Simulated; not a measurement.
**MoSe$_{2}$: moving Se off its site**

MoSe$_{2}$, P-6m2, a = 3.283 Å, c = 17.578 Å. The cell holds a free layer, 14 Å of vacuum away from its images, not a bulk crystal. The program: PBE+D3(BJ), PAW, 420 eV, Γ-centred 9×9×2 mesh on 3 atoms, Gaussian smearing 0.05 eV; no spin polarisation.

```yaml
crystal:
  lattice:
    - [3.28285, 0.00000, 0.00000]
    - [-1.64143, 2.84304, 0.00000]
    - [0.00000, 0.00000, 17.57792]
  atoms:
    - { symbol: Mo, position: [0.00000, 0.00000, 0.00000] }
    - { symbol: Se, position: [0.33333, 0.66667, 0.09528] }
    - { symbol: Se, position: [0.33333, 0.66667, 0.90472] }
```

Atom 2 (Se) moves by x along the unit vector (0.000, -0.749, -0.662), with its periodic images; all else is held. y is the free energy of the cell over the start, F the force along the path summed over the moved atoms.

```
 x (Å) y (meV) F (eV/Å)
-0.300    368.5      2.08
-0.240    250.8      1.83
-0.180    150.1      1.51
-0.120     71.1      1.11
-0.060     18.9      0.61
 0.000      0.0      0.00
 0.120        ?         ?
 0.180    223.0     -2.74
 0.240    425.9     -4.06
 0.300    715.9     -5.66
```

Task: Fit y = c2 x² + c3 x³ + c4 x⁴ to the energies of the other rows, give the force constant, and predict energy and force of the missing row.

Result: Least squares on the rows shown. y = 5610.7 x² + 6406.4 x³ + 4593.4 x⁴. The force constant is 2 c2 = 11.2 eV/Å² (for all images moving together, not for a lone atom). The force −dy/dx at the missing row is -1.66 eV/Å (computed -1.65). At x = 0.120 the fit asked for gives 92.8 meV. The run gave 92.4 meV, so the fit is 0.4 meV too high, within the rms miss on the fitted rows (0.8 meV).

This form isn't the usual stable structure of the compound.

Cost: 10 runs of about 2.9 core-minutes in all, on Intel Xeon Platinum 8259CL (Skylake/Cascade Lake) (shared hosts).